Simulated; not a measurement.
Input and command of a calculation (plane waves; scalar-relativistic PAW potentials unless the input names others):

```yaml
crystal:
  lattice:
    - [0.0, 3.7116815265, 3.7116815265]
    - [3.7116815265, 0.0, 3.7116815265]
    - [3.7116815265, 3.7116815265, 0.0]
  atoms:
    - { symbol: Xx, position: [0.5, 0.5, 0.5] }
    - { symbol: Zr, position: [0.75, 0.75, 0.75] }
    - { symbol: Ir, position: [0.125, 0.125, 0.125] }
    - { symbol: Ir, position: [0.625, 0.125, 0.125] }
    - { symbol: Ir, position: [0.125, 0.125, 0.625] }
    - { symbol: Ir, position: [0.125, 0.625, 0.125] }
basis:
  ecutwfc: 420
kpoints:
  mp_grid: { grid: [8, 8, 8] }
hamiltonian:
  xc: pbesol
scf:
  occupations: { method: gaussian, width: 0.1 }
  max_iter: 75
output:
  forces: true
  eigenvalues: true
  stress: true
```

```bash
dft run input.yaml --threads 1 --pin off --max-ram 2560MiB --backend cpu --events-out ev --progress --plain --runs-dir out
```

What will the program do with this input?

The program refuses it, because of an unknown element (crystal.atoms[0].symbol: "Zr" → "Xx"). With the sound run's settings it is accepted.

Abridged log:
```
Error: YAML parse error: error: line 7 column 17: `Xx` is not an element symbol (H … Og, case-exact)
 --> <input>:7:17
  |
5 |     - [3.7116815265, 3.7116815265, 0.0]
6 |   atoms:
7 |     - { symbol: Xx, position: [0.5, 0.5, 0.5] }
  |                 ^ `Xx` is not an element symbol (H … Og, case-exact)
8 |     - { symbol: Zr, position: [0.75, 0.75, 0.75] }
9 |     - { symbol: Ir, position: [0.125, 0.125, 0.125] }
  |
```